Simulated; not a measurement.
LaNi2P2:

```xyz
5
Lattice="-2.0035 2.0035 4.8160 2.0035 -2.0035 4.8160 2.0035 2.0035 -4.8160" Properties=species:S:1:pos:R:3 pbc="T T T"
La    0.0000    0.0000    0.0000
Ni    2.0035    0.0000    2.4080
Ni    0.0000    2.0035    2.4080
P     0.0000    0.0000    6.0104
P     0.0000    0.0000    3.6216
```

Program: an electronic-structure code. Alike in all runs: task single point; level PBE; potentials or basis built-in PAW; cell as given; cutoff (eV) 420; smearing fermi-dirac 0.05 eV. Hardware: 2 threads of Arm Neoverse V2, with other jobs on the host.

Question: Order these runs on this cell by their wall time, lowest first.
A. spin off; k mesh 9 × 9 × 9
B. spin collinear, ferromagnetic start; k mesh 9 × 9 × 9
C. spin non-collinear, random start; k mesh 7 × 7 × 7
D. spin collinear, ferrimagnetic start; k mesh 9 × 9 × 9

Answer: A (6.9 s), B (24 s), C (55 s), D (110 s).

Caveats: the starting moments weren't kept (some runs).
